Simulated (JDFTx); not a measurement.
# HfSc under changes of volume

One of the cells (23.203 Å³/atom); the others are scaled copies at fixed shape and fractional positions:

```
Hf Sc
1.0
     3.24012    0.00000    0.00000
    -1.62006    2.80603    0.00000
     0.00000    0.00000    5.10413
Hf Sc
1 1
Direct
  0.66667 0.33333 0.50000
  0.33333 0.66667 0.00000
```

The cell comes from a database or a generator and needn't be the stable form of this composition.

```yaml
Program: JDFTx 1.7.0 (patched build)
Functional: PBE
Potentials_or_basis: PseudoDojo-SR-PBE-0.5-standard with smoothed tails
Cutoff: 1061 eV
Density_cutoff: 8490 eV
k_mesh: 9 × 9 × 5
Occupations: fermi-dirac, width 0.05 eV
Spin: no spin polarisation
```

| volume (Å³/atom) | energy over the lowest point (meV/atom) | pressure (GPa) |
| --- | --- | --- |
| 21.811 | 21.79 | 5.4 |
| 22.275 | 9.10 | 3.4 |
| 22.739 | 2.00 | 1.6 |
| 23.203 | 0.00 | -0.1 |
| 23.667 | 2.65 | -1.6 |
| 24.131 | 9.55 | -3.0 |
| 24.595 | ? | ? |

Q: What does the run at 24.595 Å³/atom give?

A: Energy over the lowest point 20.32 meV/atom; pressure -4.3 GPa.

Worked out: A Birch-Murnaghan fit of order 3 (a polynomial in V^(-2/3)) to the other rows has its minimum at 23.16 Å³/atom with B0 = V·E''(V) = 81 GPa and B' = 3.6 at fixed shape and positions, which overstates the stiffness. It gives 20.33 meV/atom at 24.595 Å³/atom, against the run's 20.32, and -dE/dV = -4.4 GPa, against -4.3.

Energies are extrapolated to zero smearing.

Run times: 7 timed runs behind this (PBE equation of state; inputs of 2 atoms) needed 4.3 to 4.9 min of wall time each (median 4.6 min), on one thread of Arm Neoverse N1. Launch command: `jdftx -c 1 -i HfSc.in -o HfSc.out`. The hosts were shared with other jobs, which can slow a run.
